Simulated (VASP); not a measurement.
PrSb under changes of volume

One of the cells (30.325 Å³/atom); the others are scaled copies at fixed shape and fractional positions:

```
Pr Sb
1.0
     4.17032    0.00000    0.00000
     0.00000    4.17032    0.00000
     0.00000    0.00000    3.48732
Pr Sb
1 1
Cartesian
  0.0000 0.0000 0.0000
  2.0852 2.0852 1.7437
```

Measurements of this composition are mostly on another form, of space group No. 225.

```yaml
Program: VASP 6.6.1
Functional: PBE
Potentials_or_basis: VASP PAW PBE potentials, release 64 (Pr, Sb)
Cutoff: 520 eV
k_mesh: 7 × 7 × 8
Occupations: fermi-dirac, width 0.05 eV
Spin: collinear spin, ferromagnetic start
Starting_moments: "[2.0, 0.0] μB"
```

| volume (Å³/atom) | energy over the lowest point (meV/atom) | pressure (GPa) | moment (μB per cell) |
| --- | --- | --- | --- |
| 27.947 | 19.72 | 1.8 | 2.53 |
| 28.541 | ? | ? | ? |
| 29.136 | 14.81 | -0.4 | 2.55 |
| 30.325 | 36.73 | -2.4 | 2.61 |
| 30.920 | 0.00 | -3.0 | 2.58 |
| 31.514 | 12.28 | -3.7 | 2.59 |

What does the run at 28.541 Å³/atom give?

Energy over the lowest point 15.20 meV/atom; pressure 0.6 GPa; moment 2.54 μB per cell.

The energies don't lie on one smooth curve, so no fit is given. The run at 30.325 Å³/atom lies farthest off, from a change of basis, grid or state.

Energies are extrapolated to zero smearing.

Caveats: the magnetic or orbital state may not be the lowest; without U or exact exchange the f levels are misplaced, which can close gaps and shift moments and volumes.

Cost: 6 timed runs behind this (PBE equation of state; inputs of 2 atoms) needed 1.9 to 4.3 min of wall time each (median 2.7 min), on one MPI rank of Intel Xeon Platinum 8559C (Emerald Rapids). Launch command: `mpirun -np 1 vasp_std > vasp.out`. The hosts were shared with other jobs, which can slow a run.
